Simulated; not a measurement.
# MoSe2 (2H (MoS2) bulk type): maximally localised Wannier functions

Aim: build maximally localised Wannier functions for MoSe2 (2H (MoS2) bulk type) from several sets of trial orbitals, and check spreads and centres, and how well the models interpolate the bands. The runs, in order: PBE, anion s p, 6×6×2; PBE, anion s p, 12×12×2; PBE, anion p, 6×6×2; PBE, metal d and anion p, 6×6×2; PBE, metal d and anion p, disentangled, 6×6×2; PBE, metal d, 6×6×2; r2SCAN, anion s p, 6×6×2; r2SCAN, metal d, 6×6×2 (level, trial orbitals, Wannier mesh).

Program: an electronic-structure code. Level of theory: plane waves, PAW. These are calculated values, not measurements.

2 further runs of the same task are left out: 2 that didn't finish.

### Step 1. The starting structure

Symmetry: P6_3/mmc, No. 194, hexagonal system. Conventional cell: a = 3.305 Å, b = 3.305 Å, c = 13.088 Å, α = 90.00°, β = 90.00°, γ = 120.00°. Around Mo (site symmetry -6m2) lie 6 Se at 2.53 Å. Around Se (site symmetry 3m) lie 3 Mo at 2.53 Å.

As a file:

```cif
data_structure
_symmetry_space_group_name_H-M 'P 1'
_symmetry_Int_Tables_number 1
_cell_length_a 3.3054
_cell_length_b 3.3054
_cell_length_c 13.0878
_cell_angle_alpha 90.000
_cell_angle_beta 90.000
_cell_angle_gamma 120.000
_cell_volume 123.84
loop_
_atom_site_label
_atom_site_type_symbol
_atom_site_fract_x
_atom_site_fract_y
_atom_site_fract_z
_atom_site_occupancy
Mo1 Mo 0.33333 0.66667 0.25000 1
Mo2 Mo 0.66667 0.33333 0.75000 1
Se1 Se 0.66667 0.33333 0.37663 1
Se2 Se 0.66667 0.33333 0.12337 1
Se3 Se 0.33333 0.66667 0.87663 1
Se4 Se 0.33333 0.66667 0.62337 1
```

Cell and atoms come from an earlier r2SCAN+rVV10 relaxation. No spin polarisation is used; should the compound be magnetic, its bands and low-energy spectrum would differ.

### Step 2. PBE, anion s p, 6×6×2

The input, input.yaml:

```yaml
crystal:
  lattice:
    - [3.3053967701, 0.0, 0.0]
    - [-1.652698385, 2.8625575725, 0.0]
    - [0.0, 0.0, 13.0878308593]
  atoms:
    - { symbol: Mo, position: [0.3333333333, 0.6666666667, 0.25] }
    - { symbol: Mo, position: [0.6666666667, 0.3333333333, 0.75] }
    - { symbol: Se, position: [0.6666666667, 0.3333333333, 0.3766314226] }
    - { symbol: Se, position: [0.6666666667, 0.3333333333, 0.1233685774] }
    - { symbol: Se, position: [0.3333333333, 0.6666666667, 0.8766314226] }
    - { symbol: Se, position: [0.3333333333, 0.6666666667, 0.6233685774] }
kpoints:
  mp_grid: { grid: [9, 9, 2] }
  band_path:
    path:
      - [[0.0, 0.0, 0.0], [0.5, 3.766730112784e-17, 0.0], [0.3333333333333, 0.3333333333333, 0.0], [0.0, 0.0, 0.0], [0.0, 0.0, 0.5], [0.5, 3.766730112784e-17, 0.5], [0.3333333333333, 0.3333333333333, 0.5], [0.0, 0.0, 0.5]]
      - [[0.5, 3.766730112784e-17, 0.5], [0.5, 3.766730112784e-17, 0.0]]
      - [[0.3333333333333, 0.3333333333333, 0.5], [0.3333333333333, 0.3333333333333, 0.0]]
    npoints: 10
hamiltonian:
  xc: pbe
scf:
  occupations: { method: fixed }
  n_extra_bands: 6
output:
  forces: false
  stress: false
  eigenvalues: true
  wannier:
    kmesh: [6, 6, 2]
    projections: [{ species: Se, l: s, shell: 4 }, { species: Se, l: p, shell: 4 }]
    minimise: true
    write_hr: true
    conv_tol: 1.0e-08
    max_iter: 3000
```

Launch:

```bash
dft run input.yaml --threads 4 --pin off --max-ram 5529MiB --backend cpu --events-out ev --progress --plain --runs-dir out
```

The runs that follow: PBE, anion s p, 12×12×2; PBE, anion p, 6×6×2; PBE, metal d and anion p, 6×6×2; PBE, metal d and anion p, disentangled, 6×6×2; PBE, metal d, 6×6×2; r2SCAN, anion s p, 6×6×2; r2SCAN, metal d, 6×6×2.

Q: Predict the results of all the runs planned. Wanted: total spread, PBE, anion s p, 6×6×2; total spread, PBE, anion s p, 12×12×2; total spread, PBE, anion p, 6×6×2; total spread, PBE, metal d and anion p, 6×6×2; total spread, PBE, metal d and anion p, disentangled, 6×6×2; total spread, PBE, metal d, 6×6×2; total spread, r2SCAN, anion s p, 6×6×2; total spread, r2SCAN, metal d, 6×6×2; centres of the first set.

As calculated:

| quantity | value |
| --- | --- |
| total spread, PBE, anion s p, 6×6×2 | 30.77 Å² over 16 functions |
| total spread, PBE, anion s p, 12×12×2 | 34.30 Å² over 16 functions |
| total spread, PBE, anion p, 6×6×2 | 31.11 Å² over 12 functions |
| total spread, PBE, metal d and anion p, 6×6×2 | 40.26 Å² over 22 functions |
| total spread, PBE, metal d and anion p, disentangled, 6×6×2 | 38.19 Å² over 22 functions |
| total spread, PBE, metal d, 6×6×2 | 30.62 Å² over 10 functions |
| total spread, r2SCAN, anion s p, 6×6×2 | 30.13 Å² over 16 functions |
| total spread, r2SCAN, metal d, 6×6×2 | 30.28 Å² over 10 functions |
| centres of the first set | 0.40 to 0.64 Å from the nearest atom |

In words: With PBE, anion s p, 6×6×2 the 16 functions move off the atoms, with a mean spread of 1.92 Å²; 84 % of the total is gauge invariant. The total spread goes from 30.77 Å² on 6×6×2 to 34.30 Å² on 12×12×2: finite differences in k understate it on coarse meshes, while the largest miss of a band goes from 1.25 to 1.26 eV. On one set and mesh the functional gives 30.77 (PBE), 30.13 (r2SCAN) Å². The disentangled models miss some band by up to 0.2 eV, which may lie outside their frozen windows. The compound has a measured gap of 1.08 eV (300 K; quoted in “Molecular beam epitaxial growth of MoSe2 on graphite, CaF2 and graphene”, 2014, arxiv:1412.5728); with open d or f shells and no spin polarisation, the metallic result here does not describe the real solid.

These are semilocal Kohn-Sham gaps, which aren't the measured quantity. Such gaps usually fall short of the measured ones.

**Sources of the measured values.**

For the layered 2H phase, a pair-distribution-function refinement of powder at room temperature gives $a = 3.2875$ Å and $c = 12.9255$ Å [6]. Rietveld refinement of commercial platelets gives $a = 3.285 \pm 0.003$ Å, $c = 12.921 \pm 0.003$ Å and a cell volume of $120.8 \pm 0.2$ Å$^3$ [4], in agreement to within about 0.1 %. An earlier experimental $c$ of 12.93 Å is quoted in [5]. Layer spacings read from electron micrographs are coarser: about 0.64 nm in powder [10], 0.65 nm in a nine-layer film on graphite [11] and 6.7 Å in a few-layer film [8], against roughly 6.5 Å from half of $c$. The indirect gap of a bulk crystal at room temperature is $1.137 \pm 0.001$ eV from photoluminescence and $1.16 \pm 0.02$ eV from a Tauc analysis of absorbance, a difference that the source ascribes to a Stokes shift [1]; it is, however, no larger than about one Tauc uncertainty. The direct A transition at K lies at 1.56 eV at 295 K in photoreflectance [3]. Exciton binding and electron–phonon coupling both place this transition below the static single-particle gap at K. Under hydrostatic pressure the A and B transitions rise by $2.3 \pm 0.1$ and $4.0 \pm 0.1$ meV/kbar [5]. Soft-X-ray photoemission at 14 K, with a resolution of roughly 0.1 eV, shows the top valence bands split by 190 meV at H, which the source takes as the spin–orbit splitting, and by 230 meV at K, where interlayer interaction also contributes [7].

Raman shifts of platelets, fitted linearly up to 7 GPa, increase by $1.68 \pm 0.08$ ($E_{1g}$), $1.3 \pm 0.2$ ($E_{2g}^1$) and $2.9 \pm 0.1$ cm$^{-1}$/GPa ($A_{1g}$) [4]. Metallization pressures spread widely. Infrared transmittance of a crystal in KBr gives an extrapolated indirect gap of 0.4 eV at 20.2 GPa and closure near 40 GPa, without a structural transition [2]; resistivity from the same study, in cubic BN, is quoted as showing metallization complete near 40 GPa [10]. Powder becomes metallic at about 26.1 GPa without a pressure medium and 29.4 GPa in helium [10], while an earlier Raman study in NaCl is quoted at about 18 GPa [10]. The criteria differ (gap extrapolation, transport, changes in Raman spectra), as do the stress conditions, and both may contribute to the spread. In core-level photoemission, a powder electrode has Mo $3d_{5/2}$ at 229.1 eV, Mo $3d_{3/2}$ at 232.2 eV and Se $3d_{5/2}$ at 54.6 eV [9]. The resulting Mo–Se $3d_{5/2}$ separation of 174.5 eV, which is free of the energy reference, matches the 174.4 eV of a slightly Se-poor film on sapphire [8]. Muon spin rotation on samples with dilute intrinsic defects finds a local field saturating near 310 mT at low temperature, interpreted as long-range static magnetic order [6]; this is unusual for a compound generally known as non-magnetic, and is no test of a calculation on the defect-free crystal.

Sources

[1] "Raman Scattering with infrared excitation resonant with MoSe$_2$ indirect band gap" (2022, arXiv:2208.02505)
[2] "Pressure induced metallization with absence of structural transition in layered molybdenum diselenide" (2015, doi:10.1038/ncomms8312)
[3] "Photoacoustic and modulated reflectance studies of indirect and direct band gap in van der Waals crystals" (2017, doi:10.1038/s41598-017-15763-1)
[4] "Mn-Intercalated MoSe$_2$ under pressure: electronic structure and vibrational characterization of a dilute magnetic semiconductor" (2019, arXiv:1906.09923)
[5] "Pressure coefficients for direct optical transitions in MoS2, MoSe2, WS2, and WSe2 crystals and semiconductor to metal transitions" (2016, doi:10.1038/srep26663)
[6] "Magnetism in Semiconducting Molybdenum Dichalcogenides" (2017, arXiv:1711.05392)
[7] "k-dependent proximity-induced modulation of spin-orbit interaction in MoSe2 interfaced with amorphous Pb" (2023, arXiv:2310.11317)
[8] "Structural and Electrical Properties of MoTe$_2$ and MoSe$_2$ Grown by Molecular Beam Epitaxy" (2016, arXiv:1603.02656)
[9] "Molybdenum dichalcogenide cathodes for aluminium-ion batteries" (2019, arXiv:1912.10607)
[10] "Pressure-induced metallization in MoSe2 under different pressure conditions" (2019, doi:10.1039/c8ra09441a)
[11] "Molecular beam epitaxial growth of MoSe2 on graphite, CaF2 and graphene" (2014, arXiv:1412.5728)

“Molecular beam epitaxial growth of MoSe2 on graphite, CaF2 and graphene”, 2014, arxiv:1412.5728 quotes, for a bulk crystal of MoSe2 at 300 K: band gap 1.08 eV.

Run times: 8 timed runs behind this (inputs of 6 atoms) took 12 to 28 s of wall time each (median 18 s), on 4 threads of Arm Neoverse V1. The hosts were shared, so the times are rough. The program was a development build.
